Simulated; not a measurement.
## Ca₂AsI: computed properties

Computed with DFT PBE, scalar-relativistic, plane waves, PAW.

Plane waves to 420 eV, a k mesh through Γ of 6×6×6 on the computed 4-atom cell and Gaussian smearing (0.02 eV); no spin polarisation.

The structure is relaxed at this level of theory with its symmetry kept. Whether it is the stable form of this composition wasn't checked.

```cif
data_structure
_symmetry_space_group_name_H-M 'P 1'
_symmetry_Int_Tables_number 1
_cell_length_a 7.9217
_cell_length_b 7.9217
_cell_length_c 7.9217
_cell_angle_alpha 32.248
_cell_angle_beta 32.248
_cell_angle_gamma 32.248
_cell_volume 125.80
loop_
_atom_site_label
_atom_site_type_symbol
_atom_site_fract_x
_atom_site_fract_y
_atom_site_fract_z
_atom_site_occupancy
Ca1 Ca 0.23096 0.23096 0.23096 1
Ca2 Ca 0.76904 0.76904 0.76904 1
As1 As 0.50000 0.50000 0.50000 1
I1 I 0.00000 0.00000 0.00000 1
```

```json
{
  "Space group": "R-3m (No. 166)",
  "Volume per atom": "31.45 Å³",
  "Formation energy from the elements' standard states (uncorrected)": "-1.416 eV/atom",
  "Kohn–Sham band gap": "1.57 eV",
  "Löwdin character of the top 1 eV of the valence band": "As 4p 84 %, unprojected 9 %",
  "Bader charges (e)": "Ca (2 in the cell) 1.40, As (1 in the cell) -1.95, I (1 in the cell) -0.85"
}
```

Spin-orbit coupling is left out, which matters for the bands of heavy elements.

Cost: 1 run of about 0.98 core-minutes, on Arm Neoverse V1 (shared hosts).